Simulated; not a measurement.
Input of a run:

The input input.yaml:

```yaml
crystal:
  lattice:
    - [0.0, 2.179, 2.179]
    - [2.179, 0.0, 2.179]
    - [2.179, 2.179, 0.0]
  atoms:
    - { symbol: Si, position: [0.0, 0.0, 0.0] }
    - { symbol: C, position: [0.75, 0.75, 0.75] }
hamiltonian:
  xc: pbe
  pseudopotentials: { kind: paw }
kpoints:
  mp_grid: { grid: [10, 10, 10] }
scf:
  occupations: { method: gaussian, width: 0.015 }
output:
  forces: true
  stress: true
  eigenvalues: true
  write_density: true
  write_potential: true
  elf: true
  volumetric_format: npy
```

Potentials or basis: built-in PAW.

Launch:

```sh
$ dft run input.yaml --threads 2 --pin off --max-ram 5632MiB --backend cpu --events-out ev --progress --plain --runs-dir out
```

Problem. What does it give for the band gap on the k mesh?

Solution. 1.36 eV, indirect (least direct gap 4.55 eV).

Problem. What does it give for the pressure?

Solution. 3.3 GPa.

**Measured values to compare with.**

“Insight into the structural, elastic and electronic properties of a new orthorhombic 6O-SiC polytype”, 2020, pmc:7200658 quotes, for a bulk crystal of SiC: band gap 2.4 eV (indirect).

Against the measured gap of SiC, 2.4 eV (indirect; quoted in “Insight into the structural, elastic and electronic properties of a new orthorhombic 6O-SiC polytype”, 2020, pmc:7200658), the calculated 1.36 eV is off by -1.04 eV. The value is that of PBE on a finite k mesh, which can miss the band edges, without temperature or zero-point motion. Semilocal functionals fall short of measured gaps as a rule.

Cost: the PBE single point behind this (2 atoms in its input) took 1.6 s of wall time on 2 threads of Intel Xeon at 2.7 GHz, with a peak memory of 0.3 GiB. The host was shared with other jobs. The program was a development build.
